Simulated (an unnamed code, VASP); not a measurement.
# Hf32O63 (V_O): VASP beside the unnamed code

Wanted: the spread between two codes on one cell, functional and k mesh. The structure shown is the start of the unnamed-code relaxation below; VASP solves that cell, so the two are compared at the walk's first step.

Program: the unnamed code. Level of theory: plane waves, with VASP 6.6.1 beside it; PBEsol. Results are calculated unless marked as measured.

### 1. Set-up

The cell holds 95 atoms: 32 Hf and 63 O. Its edges and angles: a = 10.192 Å, b = 10.355 Å, c = 10.542 Å, α = 90.0°, β = 99.6°, γ = 90.0°. It derives from HfO2 (HfO2 (P2_1/c)). Nearest the centre at fractional (0.536, 0.581, 0.420): Hf2 at 2.01 Å, Hf25 at 2.06 Å, Hf32 at 2.14 Å, O90 at 2.49 Å, O46 at 2.61 Å, O85 at 2.76 Å, O92 at 2.77 Å, O39 at 2.80 Å. The cell carries charge +1.

### 2. The unnamed code: relaxation, PBEsol

The unnamed code runs on its PAW soft_1 files.

The two programs are compared at the cell with which this relaxation starts, whose forces are those of its first step.

The input, input.yaml:

```yaml
crystal:
  lattice:
    - [5.09606207, 0.0, -0.00164836]
    - [0.0, 5.17753054, 0.0]
    - [-0.87817712, 0.0, 5.19733713]
  atoms:
    - { symbol: Hf, position: [0.277155, 0.457022, 0.708187] }
    - { symbol: Hf, position: [0.722845, 0.957022, 0.791813] }
    - { symbol: Hf, position: [0.722845, 0.542978, 0.291813] }
    - { symbol: Hf, position: [0.277155, 0.042978, 0.208187] }
    - { symbol: O, position: [0.447132, 0.741797, 0.980022] }
    - { symbol: O, position: [0.552868, 0.241797, 0.519978] }
    - { symbol: O, position: [0.552868, 0.258203, 0.019978] }
    - { symbol: O, position: [0.447132, 0.758203, 0.480022] }
    - { symbol: O, position: [0.071295, 0.337466, 0.340782] }
    - { symbol: O, position: [0.928705, 0.837466, 0.159218] }
    - { symbol: O, position: [0.928705, 0.662534, 0.659218] }
    - { symbol: O, position: [0.071295, 0.162534, 0.840782] }
  supercell: [2, 2, 2]
  defects: [{ vacancy: 83 }]
total_charge: 1
basis:
  ecutwfc: 420
  xc_grid: 2
hamiltonian:
  xc: pbesol
  pseudopotentials: { kind: paw, paw: { folder: soft_1 }, xc_functional: pbe }
kpoints:
  mp_grid: { grid: [1, 1, 1], shift: [0.25, 0.25, 0.25] }
magnetization:
  spin_polarized: true
  initial_magnetization: 1
  spin_locking: { lock_magnetization: hard }
scf:
  occupations: { method: fixed }
  max_iter: 80
output:
  forces: true
  charged_corrections:
    epsilon: [[5.04, 0.0, 0.14], [0.0, 5.07, 0.0], [0.14, 0.0, 4.75]]
    static_epsilon: [[20.65, 0.0, 1.35], [0.0, 18.84, 0.0], [1.35, 0.0, 15.26]]
    defect_position: [0.535647, 0.581267, 0.420391]
relax:
  f_tol: 0.015
  max_steps: 60
  random_displacement: { amplitude: 0.04, seed: 6801 }
checkpoint:
  write: "../qp1_M1.relax.run"
  compress: false
  write_wavefunctions: true
  write_every: 100000
```

Command:

```bash
dft run input.yaml --threads 32 --pin off --max-ram 84787MiB --backend cuda --events-out ev --progress --plain --runs-dir out --max-vram 78GiB
```

Numbers of over 12 decimals in the logs are rounded to 6 here.

What it wrote:

```text
Engine: dft, aarch64-unknown-linux-gnu
Pseudopotentials: kind: paw
Pseudopotential: Hf, paw, valence charge 26, recommended cutoff 420 eV (normal), soft_1/Hf.paw
Pseudopotential: O, paw, valence charge 6, recommended cutoff 420 eV (normal), soft_1/O.paw
Functional definition: PBEsol
  exchange = pbesol_x
  correlation = pbesol_c
[...]
Crystal: 95 atoms, lattice volume = 1096.995 Å³
Basis set: ecut = 420 eV, 21487 PW (Γ), exchange–correlation on 144×144×144 points (8 copies of the dense FFT grid, shifted against one another)
Bands: 726, of which v1, the nominal top of the filled ones, is band 605 counted from 1 (604 counted from 0)
Symmetry: 1 space group operations
k-points: 1
Non-local potential: Hf, projectors of the file, l = 0: 3, l = 1: 2, l = 2: 2, l = 3: 3
Non-local potential: O, projectors of the file, l = 0: 2, l = 1: 2, l = 2: 1
PAW form: soft (Blöchl's): semilocal exchange-correlation on the pseudo side does not see the compensation charge
PAW frozen core: Hf, regenerated for the run's functional, and the local potential with it (the file was generated under x = pbe(κ = 0.804, μ = 0.219515), c = pbe(β = 0.066725))
PAW frozen core: O, regenerated for the run's functional, and the local potential with it (the file was generated under x = pbe(κ = 0.804, μ = 0.219515), c = pbe(β = 0.066725))
PAW one-centre angular grid: Hf, 590 points (default); XC on 64 Gauss nodes
PAW one-centre angular grid: O, 110 points (default); XC on 64 Gauss nodes
Initial density: superposition of atomic densities (chi_scale 0.1, normalization cell, long waves kept (reshape's long-wave potential 0.28 eV rms))
Starting moments: Σ|m| = 1 μB on 95 of 95 sites
Initial wavefunctions: pseudopotential atomic-orbital guess
[...]
Functional: x = pbesol(κ = 0.804, μ = 0.123457), c = pbesol(β = 0.046)
SCF iter   1: F=—  HF=-534711.301608 eV  |Δ(HF+E_count)|=         —  Δρ=4.90e-2 (↑4.85e-2 ↓4.90e-2)  dr2=8.93e1  dr2_m=7.01e-2  M=1.000 μB ∫|m|=1.076 μB  Hψ=3873
preconditioner: auto → Resta (q_TF=auto, 2.773 Å⁻¹)  ε∞=4.9  [insulator: Δε(μ)=0.802 eV  Ē_g=19.118 eV  n_scr=410 (ndim 8)  ℏωp=37.9 eV  f_vac=0.008  ε∞_Penn≈4.9]
spin=Collinear: Resta preconditioning applied to the charge; magnetization (m = ρ↑ − ρ↓) channel mixes plain (no charge-response kernel on spin).
SCF iter   2: F=—  HF=-534694.723747 eV  |Δ(HF+E_count)|=    1.66e1  Δρ=3.01e-2 (↑2.96e-2 ↓3.01e-2)  dr2=3.45e1  dr2_m=4.46e-2  M=1.000 μB ∫|m|=1.072 μB  Hψ=2834
[...]
SCF iter  11: F=-534683.606417 eV  HF=-534683.606416 eV  |Δ(HF+E_count)|=   3.05e-6  Δρ=7.06e-6 (↑6.91e-6 ↓7.06e-6)  dr2=1.89e-6  dr2_m=2.08e-9  M=1.000 μB ∫|m|=1.036 μB  Hψ=5493
SCF 1 converged in 11 iterations: F = -534683.606417 eV  dr2 = 1.89e-6
  greatest PAW one-centre occupation: 0.999 electrons in one spin orbital (limit 2), on the Hf atom at site 73 (counted from 0), in its partial waves of l = 3
relax step   1: F+E_penalty+E_count = -534683.60641686 eV  Δ(F+E_penalty+E_count) = +0.000e0 eV  max|allowed force component| = 2.765e0 eV/Å  Δτ_max = 0.0000 Å  (11 SCF iters, dr2 threshold 5.63e-6 eV, accepted)
[...]
relax step   2: F+E_penalty+E_count = -534684.92287265 eV  Δ(F+E_penalty+E_count) = -1.316e0 eV  max|allowed force component| = 1.097e0 eV/Å  Δτ_max = 0.1959 Å  (7 SCF iters, dr2 threshold 1.00e-4 eV, accepted)
[...]
relax step   3: F+E_penalty+E_count = -534685.32323424 eV  Δ(F+E_penalty+E_count) = -4.004e-1 eV  max|allowed force component| = 1.057e-1 eV/Å  Δτ_max = 0.0599 Å  (6 SCF iters, dr2 threshold 7.53e-5 eV, accepted)
[...]
relax step   4: F+E_penalty+E_count = -534685.32837877 eV  Δ(F+E_penalty+E_count) = -5.145e-3 eV  max|allowed force component| = 3.431e-2 eV/Å  Δτ_max = 0.0342 Å  (7 SCF iters, dr2 threshold 6.98e-7 eV, accepted)
[...]
relax step   5: F+E_penalty+E_count = -534685.32876055 eV  Δ(F+E_penalty+E_count) = -3.818e-4 eV  max|allowed force component| = 8.982e-3 eV/Å  Δτ_max = 0.0118 Å  (6 SCF iters, accepted)
[...]
NSCF: frozen V_eff on 1 k-points
the band table was solved once a step of the walk had ended and its energy, with any forces and stress, was formed, with the checks that follow a solve (6287 applications of the Hamiltonian). They found nothing against the state; the energy, forces and stress were not computed again (output.eigenvalues in the input reference)
SCF converged after 6 iterations
Stability checked in part: among states of this total moment the steps that led to this state did not find it unstable. No probe was made; neither looks for a lower state of another moment (fixed_total_moment; see scf.lower_state_search)
Magnetization: 1.0000 μB (605.0000 up, 604.0000 down)
Absolute magnetization: 1.0347 μB (∫|ρ↑−ρ↓|, with the PAW one-centre terms)
Spin contamination: 0.0018 ħ² per cell (⟨S²⟩ above its minimum at these occupations)
Per-site moments (μB) at R_I (Å): [(0.000407904, 0.835115), (0.050282, 0.835905), (0.000471064, 0.838862), (0.000110012, 0.842418), (0.0064455, 0.861127), (0.000380792, 0.882479), (2.5722881887382272e-5, 0.880392), (0.00516949, 0.884416), (-4.948704612979476e-5, 0.842
Free energy (F): -534685.328761 eV
Harris-Foulkes:  -534685.328761 eV  (|F-HF|=6.19e-8)
Internal energy: -534685.328761 eV  (E = F + TS)
E sigma→0 (E₀):  -534685.328761 eV
Fermi energy:    15.372653 (↑ 15.372653, ↓ 12.823178) eV
--- Per-component energies (eV) ---
  E_band       = -1390.155615
  E_kinetic    = 23577.098962
  E_local      = -236693.658019  (includes V_loc(G=0)·N_el)
  E_nonlocal   = 5586.983617
  E_hartree    = 112420.749183
  E_xc         = -12904.677045
  E_vxc        = -13844.874789  (∫ρ·V_xc dr)
  E_paw        = -252421.922812  (= ΣΔE_a)
  E_vpaw       = -4857.255503  (= ΣTr[D̂ρ^β])
  E_aug_tail   = 0.051456  (compensation charges beyond the density's cutoff)
  E_ewald      = -174292.211039
  E_core_change = 42.256936  (= ΣΔE_core)
  E_smearing   = -0.000000  (= −TS)
  E_closure    = -0.000000  (closes the sum)
  E_deformation_potential = 22.315296  (in the stress; not in F)
  Σ components = -534685.328761   (vs F -534685.328761, Δ=0.00e0)
--- Forces (eV/Å), atoms counted from 1 ---
  atom   1  Hf    -0.00261890     0.00039998    -0.00254689
  atom   2  Hf    -0.00453815     0.00294375    -0.00583633
  atom   3  Hf     0.00054006    -0.00013597    -0.00256272
  atom   4  Hf    -0.00047417    -0.00193561    -0.00090105
  atom   5  O      0.00181117    -0.00087999     0.00091273
  atom   6  O      0.00032769     0.00001481     0.00143310
  [... 89 more lines of this table ...]
  max |Σ_I F_I| component: 5.13e-5 eV/Å
--- Charged-cell corrections in eV (Makov–Payne, q = +1.000 e, ε = [[20.650, 0.000, 1.350], [0.000, 18.840, 0.000], [1.350, 0.000, 15.260]]) ---
  F (periodic)     = -534685.328761  (uncorrected; the corrections below are reported, never added to it)
  E_corr1          = +0.108893  (monopole, q²α_M/2ε̄L, of the cell on which ε is isotropic)
  F Makov-Payne    = -534685.219868  (F + E_corr1; no measured alignment; for a localised charge, not one spread in a band: unchecked)
  no potential alignment in this run, which stands beside a crystal: run the host's input off dft write-host-input, and read the two finished runs by dft place-levels (neither reads a slab, a wire or a sheet, whose cell leaves a vacuum)
--- Band table (eV) ---
  k-point 0 ↑: bands = ["-47.5302", "-47.4542", "-47.3989", "-47.3839", "-47.3462", "-47.3435", "-47.3415", "-47.3384", "-47.3285", "-47.3266", "-47.3228", "-47.3218", "-47.3195", "-47.3156", "-47.314
  k-point 0 ↓: bands = ["-47.4946", "-47.4024", "-47.3970", "-47.3808", "-47.3451", "-47.3426", "-47.3373", "-47.3277", "-47.3260", "-47.3223", "-47.3213", "-47.3189", "-47.3154", "-47.3139", "-47.313
--- Relaxed structure (5 steps of the walk, 5 accepted, 0 SCFs on fresh bases) ---
  F+E_penalty+E_count = -534685.32876055 eV   max|allowed force component| = 8.982e-3 eV/Å
  atoms:
    - { symbol: Hf, position: [0.137113, 0.226257, 0.352940] }
    - { symbol: Hf, position: [0.352143, 0.474799, 0.394150] }
    - { symbol: Hf, position: [0.361439, 0.271741, 0.144667] }
    - { symbol: Hf, position: [0.139181, 0.021141, 0.103378] }
    - { symbol: O, position: [0.222096, 0.370498, 0.488703] }
    - { symbol: O, position: [0.276631, 0.120824, 0.259720] }
  [... 89 more lines of this table ...]
```

Wall time 11 s (1 × NVIDIA GB200 (shared by up to 2 runs) with 32 threads of Arm Neoverse V2, shared host); peak memory 3 GiB.

### 3. VASP: single point, PBEsol, start cell

The same cell, functional and mesh now go to VASP, with its own data sets.

Lines of VASP's logs that name or quote its potential files are left out.

The input, INCAR:

```
SYSTEM = Hf32O63
PREC = Accurate
ENCUT = 520
EDIFF = 1E-06
NELM = 200
ISMEAR = 0
SIGMA = 0.01
LREAL = Auto
ALGO = Normal
GGA = PS
NELECT = 697
NBANDS = 416
ISPIN = 2
MAGMOM = 0 0.05 0 0 0 0 0 0 0 0 0 0 0 0 -0 0 0 -0 0 0 0 0 0 0 0.03 0 0 0 0 0 0 0.04 0.01 0 0 0 -0 0 0 0 0 0 0 0 0 0.01 0 0 0 -0 0 0 0 -0 0.01 0 0 0 0 -0 0 0 0 0 0 0 0 0 0 -0 -0 0 0 0 0 0.01 -0 0 0 0 -0 -0 0 0.01 0.01 0 -0 0 0 0.02 0 0.01 0 0 0
LASPH = .TRUE.
LMAXMIX = 4
LORBIT = 11
LWAVE = .FALSE.
LCHARG = .FALSE.
ISIF = 2
ISYM = 0
NUPDOWN = 1
GGA_COMPAT = .FALSE.
NCORE = 2
```

The input, POSCAR:

```
Hf32O63
1.0
   10.1921241429      0.0000000000     -0.0032967114
    0.0000000000     10.3550610872      0.0000000000
   -1.7563542387      0.0000000000     10.3946742571
Hf O
32 63
Direct
    0.1422725633      0.2272318802      0.3547459921
    0.3653671350      0.4787031151      0.3973385224
    0.3624495990      0.2687574681      0.1435537906
[... 3 atom lines left out ...]
    0.3583596219      0.2691437527      0.6447707011
[... 1 atom line left out ...]
    0.1355134227      0.7307537769      0.3525311768
    0.3611313815      0.9821284408      0.3972409759
    0.3640208785      0.7696719443      0.1441315076
    0.1379481844      0.5234155506      0.1007684079
[... 2 atom lines left out ...]
    0.3604228572      0.7677405216      0.6459257928
    0.1346306532      0.5214841279      0.6036210162
    0.6347828558      0.2275215936      0.3528819283
    0.8630240059      0.4806345378      0.3934558255
[... 4 atom lines left out ...]
    0.8606362733      0.2750345919      0.6443527814
    0.6407948976      0.0213422208      0.6012802673
    0.6416333463      0.7282429274      0.3522106792
[... 2 atom lines left out ...]
    0.6355702132      0.5239949774      0.1029464960
    0.6421604414      0.7271806450      0.8557379286
[... 1 atom line left out ...]
    0.8587774033      0.7741142165      0.6466610665
    0.6357200520      0.5204218454      0.6059926102
    0.2245628719      0.3686120215      0.4872437744
[... 2 atom lines left out ...]
    0.2243372219      0.3819388381      0.2376928333
[... 1 atom line left out ...]
    0.4638829381      0.4152558796      0.0779754390
    0.4622717136      0.3323978459      0.3322397500
[... 6 atom lines left out ...]
    0.4641501844      0.4160284487      0.5822722309
[... 2 atom lines left out ...]
    0.2218276894      0.8730030585      0.4924378749
    0.2727647122      0.6215318235      0.2607969388
    0.2740785377      0.6308026524      0.0122085170
    0.2264197444      0.8763830482      0.2400985715
[... 1 atom line left out ...]
    0.4648462083      0.9157840712      0.0773023227
    0.4637452026      0.8299323324      0.3259870151
[... 2 atom lines left out ...]
    0.2783778156      0.6193106874      0.7573991774
    0.2755154332      0.6284849452      0.5062119471
[... 2 atom lines left out ...]
    0.4603982620      0.9187777764      0.5792887445
[... 2 atom lines left out ...]
    0.7202542981      0.3729577226      0.4890364378
[... 2 atom lines left out ...]
    0.7206464659      0.3770137102      0.2379464428
[... 7 atom lines left out ...]
    0.7254783391      0.3808765556      0.7431105104
    0.5369251291      0.1687097725      0.6669540493
    0.9676817588      0.4167044466      0.5800268501
[... 2 atom lines left out ...]
    0.7223906202      0.8706853513      0.4934624584
    0.7731371486      0.6210489678      0.2572999157
[... 1 atom line left out ...]
    0.7268141762      0.8774453307      0.2390066331
    0.5348470661      0.6651819764      0.1715073693
[... 3 atom lines left out ...]
    0.7731391297      0.6188278317      0.7600573737
    0.7724367489      0.6294506566      0.5094480471
    0.7250405126      0.8815978895      0.7377229973
    0.5339497150      0.6707831022      0.6673379181
[... 2 atom lines left out ...]
    0.5320042008      0.5804890912      0.9185236236
```

The input, KPOINTS:

```
Points of the shifted mesh
1
Reciprocal
 0.2500000000  0.2500000000  0.2500000000 1
```

The projector-augmented-wave data sets are Hf_pv and O (PBE family, release 64).

Command:

```bash
mpirun -np 8 vasp_std
```

What it wrote:

```text
[banner, memory and clock lines left out]
running    8 mpi-ranks, on    1 nodes
[...]
|                                                                             |
|               ----> ADVICE to this user running VASP <----                  |
|                                                                             |
|     You enforced a specific xc type in the INCAR file but a different       |
|     [... a line on the potential file left out ...]
|     I HOPE YOU KNOW WHAT YOU ARE DOING!                                     |
|                                                                             |

 LDA part: xc-table for (Slater+PW92), standard interpolation
 POSCAR, INCAR and KPOINTS ok, starting setup
[...]
entering main loop
       N       E                     dE             d eps       ncg     rms          rms(c)
DAV:   1     0.498850394835E+04    0.49885E+04   -0.39475E+05  1664   0.168E+03
DAV:   2    -0.751891791305E+03   -0.57404E+04   -0.55384E+04  1984   0.449E+02
DAV:   3    -0.115721376563E+04   -0.40532E+03   -0.40254E+03  1904   0.106E+02
DAV:   4    -0.116627164505E+04   -0.90579E+01   -0.90191E+01  1952   0.164E+01
DAV:   5    -0.116650674453E+04   -0.23510E+00   -0.23465E+00  1920   0.235E+00BRMIX: very serious problems
 the old and the new charge density differ
 old charge density:   698.00000 new  697.00000
    0.321E+02
DAV:   6    -0.101501756519E+04    0.15149E+03   -0.83526E+02  1888   0.421E+01    0.263E+02
DAV:   7    -0.101189535045E+04    0.31222E+01   -0.59784E+01  1936   0.143E+01    0.108E+02
DAV:   8    -0.101172647921E+04    0.16887E+00   -0.47929E+00  2104   0.338E+00    0.146E+01
DAV:   9    -0.101148096379E+04    0.24552E+00   -0.63883E-01  1896   0.164E+00    0.808E+00
[...]
DAV:  15    -0.101145938662E+04   -0.20512E-04   -0.56041E-05  1824   0.137E-02    0.286E-02
DAV:  16    -0.101145938792E+04   -0.12976E-05   -0.62836E-06  1760   0.596E-03    0.240E-02
DAV:  17    -0.101145938767E+04    0.24695E-06   -0.28239E-06  1320   0.336E-03
   1 F= -.10114594E+04 E0= -.10114594E+04  d E =-.561403E-19  mag=     1.0000
```

Parts of OUTCAR (step 3):

```text
  FREE ENERGIE OF THE ION-ELECTRON SYSTEM (eV)
  ---------------------------------------------------
  free  energy   TOTEN  =     -1011.4593876748 eV

  energy  without entropy=    -1011.4593876748  energy(sigma->0) =    -1011.45938767

 magnetization (x)
# of ion       s       p       d       tot
------------------------------------------
    1       -0.000   0.000   0.001   0.001
    2        0.016   0.044   0.096   0.156
    3        0.000   0.000   0.000   0.000
    4        0.000   0.000   0.000   0.000
    5       -0.000   0.000   0.000   0.000
    6        0.000   0.000   0.000   0.000
    7        0.000   0.001   0.002   0.003
    8        0.000   0.000   0.000   0.000
    9       -0.000  -0.000   0.000   0.000
   10       -0.000   0.000   0.001   0.001
   11       -0.000   0.000   0.001   0.001
   12        0.000   0.000   0.000   0.000
   13        0.000   0.000   0.000   0.000
[...]
--------------------------------------------------
tot          0.047   0.221   0.272   0.540
```

The run ends at a pressure of -4.34 GPa, with forces up to 3.0 eV/Å.

### 4. Side by side

Known differences besides the potentials themselves: VASP starts from the moments at which the unnamed code ended; fixed occupations in the unnamed code, narrow Gaussian smearing in VASP; the cutoff is 420 eV in the unnamed code and 520 eV in VASP (PREC = Accurate, projectors in real space); the unnamed code makes its cores anew for this functional, VASP keeps those of its PBE data sets. Total energies have different zeros and are not compared.

Forces on 8 of the 95 atoms, those with the largest forces and the largest differences (eV/Å; atoms numbered as in POSCAR):

| atom | unnamed code x, y, z | VASP x, y, z |
| --- | --- | --- |
| Hf2 | -2.765, -0.392, -0.766 | -2.878, -0.484, -0.739 |
| Hf11 | -1.111, 0.993, -0.110 | -1.066, 1.015, -0.058 |
| Hf19 | -0.691, 1.215, 0.277 | -0.640, 1.221, 0.327 |
| Hf23 | 0.029, -0.486, 0.605 | 0.100, -0.472, 0.680 |
| Hf25 | 0.128, 1.879, -0.518 | 0.183, 1.958, -0.634 |
| Hf28 | 0.481, -1.563, -0.480 | 0.456, -1.541, -0.548 |
| Hf32 | 1.145, -0.795, 1.649 | 1.147, -0.807, 1.740 |
| O46 | 0.668, 1.246, -0.902 | 0.671, 1.251, -0.958 |

The forces differ by 36 meV/Å r.m.s., which is 6.5 % of the r.m.s. force of 0.548 eV/Å (both taken over all components). Moments aren't recorded for both runs of this pair, so they may hold unlike magnetic states. The cell carries a charge of +1 e against a uniform background, so its pressure also hangs on how the neutralising background is counted, and in a defect's cell a gap may be the spacing between its levels.

### 5. Results

| Property | Result |
| --- | --- |
| r.m.s. force difference (single point, PBEsol, start cell) | 6.5 % of the r.m.s. force |

The r.m.s. force difference is 6.5 % of the r.m.s. force (single point, PBEsol, start cell), beyond the 3 % picked in this series as the mark of a large difference. The data sets hold unlike numbers of valence electrons (1209 in the unnamed code and 697 in VASP), so part of the differences may come from the potentials. What causes the difference of the single point, PBEsol, start cell pair stays open here. Such differences can come from data sets, numerical settings and the points named under the comparisons, not from the functional's error against experiment.

[Lines on the potential files, build, host, timing and source positions are cut from VASP's logs without a mark.]

[Logs are printed without paths, hosts, clocks, repeated set-up lines and the standing remarks that a program may print on its own settings, such as how far it seeks lower states.]

[Hosts, paths, dates, database ids (printed as entryN), source tags and the programs' standing remarks are cut or masked in the printed files.]

[VASP runs that did not converge can be left out without a line of their own.]
